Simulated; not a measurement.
The system is ZrB.

```
Zr B
1.0
     0.00000    2.32500    2.32500
     2.32500    0.00000    2.32500
     2.32500    2.32500    0.00000
Zr B
1 1
Cartesian
  0.0000 0.0000 0.0000
  2.3250 2.3250 2.3250
```

- Program: an electronic-structure code
- Task: single point
- Functional: PBEsol
- Potentials or basis: all-electron LAPW, scalar-relativistic
- Cutoff: 245 eV (chosen from the basis error)
- Basis error allowed: 0.001 eV/atom
- k mesh: 10 × 10 × 10
- Occupations: fermi-dirac, width 0.05 eV
- Spin: no spin polarisation

On this cell: pressure 29.2 GPa; largest force zero by symmetry; band gap on the k mesh none (metal or under the smearing width).

The same run follows on a disturbed copy (atoms moved at random, drawn with an rms of 0.05 Å):

```
CELL_PARAMETERS angstrom
0.00000 2.32500 2.32500
2.32500 0.00000 2.32500
2.32500 2.32500 0.00000
ATOMIC_POSITIONS crystal
Zr 0.99841 0.00989 0.00417
B 0.50243 0.49132 0.51522
```

Q: What does the disturbed cell give?

A: The energy (extrapolated to zero smearing) moves by +6.4 meV/atom; pressure 29.4 GPa; largest force 0.503 eV/Å; band gap on the k mesh none (metal or under the smearing width).

Forces in eV/Å, atoms in the order of the input:
```
Zr  -0.170  0.341 -0.329
B    0.170 -0.341  0.329
```

Stress tensor (GPa, compression positive):
```
29.21  0.07 -0.07
 0.07 29.46  0.13
-0.07  0.13 29.44
```

Caveats: the pressure on the cell as given is tens of GPa (some runs).

Of two timed runs behind this (PBEsol single point; inputs of 2 atoms), the shorter took 6 s of wall time and the longer 96 s, on one thread of Arm Neoverse V2. Launch command: `dft run input.yaml --threads 1 --pin off --max-ram 3072MiB --backend cpu --events-out ev --progress --plain --runs-dir out`. The hosts were shared with other jobs. The program was a development build.
